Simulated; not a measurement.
## Ba₃V₂O₈ — 137Ba nuclear quadrupole resonance

Cell: a Materials Project structure (computed, not necessarily an observed phase).

```
CELL_PARAMETERS angstrom
2.90604 1.67780 7.16229
-2.90604 1.67780 7.16229
0.00000 -3.35560 7.16229
ATOMIC_POSITIONS crystal
Ba 0.20514 0.20514 0.20514
Ba 0.79486 0.79486 0.79486
Ba 0.00000 0.00000 0.00000
V 0.59257 0.59257 0.59257
V 0.40743 0.40743 0.40743
O 0.67203 0.67203 0.67203
O 0.32797 0.32797 0.32797
O 0.24290 0.72679 0.72679
O 0.72679 0.72679 0.24290
O 0.72679 0.24290 0.72679
O 0.75710 0.27321 0.27321
O 0.27321 0.75710 0.27321
O 0.27321 0.27321 0.75710
```

Atoms are numbered from 1 in the order listed; like atoms form one site, named after its first atom.

Method: Kohn–Sham DFT, PBE, plane waves and PAW, scalar-relativistic, 420 eV cutoff, Γ-centred 4×4×4 k-points, Fermi–Dirac smearing 0.02 eV.

137Ba: I = 3/2, Q = 236.0 mb (year-2017 value). Static lattice, zero field.

Sites with a gradient: Ba1 (atoms 1, 2; 10 O at 2.64–2.96 Å); Ba3 (atom 3; 6 O at 2.78 Å).

Problem. The simulated spectrum has lines at 26.4, 54.4 MHz. Sort them into the sets that belong together, and say which site each set most likely comes from.

Solution. For I = 3/2 there is one line, ν = (|C_Q|/2)(1 + η²/3)^½. Ba1: 26.4 MHz (|C_Q| = 52.8 MHz, η = 0.00). Ba3: 54.4 MHz (|C_Q| = 109 MHz, η = 0.00).

The sites follow from the calculation. An axis of threefold or higher order runs through Ba1 and Ba3, so V_zz lies along it and η is zero. Like point charges on the first shell alone (each adding as 1/d³) would give the same order.

Without spin–orbit coupling (the program notes it for Ba) the gradients can shift by some per cent, and by up to a factor of two, as the program warns.

Hardware: 1 thread of Arm Neoverse V1 (aarch64; 8 cores open to the job, memory cap 2.5 GiB, no GPU), a shared host with a load of 0.3 a core. Wall time 19 s, CPU time 20 s, peak memory 0.65 GiB.
